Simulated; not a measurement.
The system is ScS.

```
Sc S
1.0
     0.00000    2.58300    2.58300
     2.58300    0.00000    2.58300
     2.58300    2.58300    0.00000
Sc S
1 1
Direct
  0.50000 0.50000 0.50000
  0.00000 0.00000 0.00000
```

| Item | Value |
| --- | --- |
| Program | unnamed code |
| Task | relaxation of cell and atoms |
| Functional | RPBE |
| Potentials or basis | all-electron LAPW, scalar-relativistic |
| Basis error allowed | 0.001 eV/atom |
| k mesh | 9 × 9 × 9 |
| Occupations | fermi-dirac, width 0.05 eV |
| Spin | no spin polarisation |

At the start: volume 17.23 Å³/atom.

**Question.** Where does the relaxation end?

**Answer.** Over 4 steps the energy falls by 18.6 meV/atom and the volume is 18.27 Å³/atom (+6.0 %); space group Fm-3m (No. 225, to 0.05 Å).

The path:
```
step  energy change (eV)  largest force (eV/Å)  volume (Å³)
   1              0.0000                0.0000        34.47
   2             -0.0372                0.0000        36.62
   3             -0.0372                0.0000        36.55
   4             -0.0372                0.0000        36.55
```

Final structure:
```
Sc S
1.0
     0.00000    2.63401    2.63401
     2.63401    0.00000    2.63401
     2.63401    2.63401    0.00000
Sc S
1 1
Direct
  0.50000 0.50000 0.50000
  0.00000 0.00000 0.00000
```

The RPBE cell relaxation behind this (2 atoms in its input) took 15 s of wall time on one thread of Arm Neoverse V1, with a peak memory of 0.28 GiB. Command: `dft run input.yaml --threads 1 --pin off --max-ram 3072MiB --backend cpu --events-out ev --progress --plain --runs-dir out`. The host was shared, and the program was a development build.
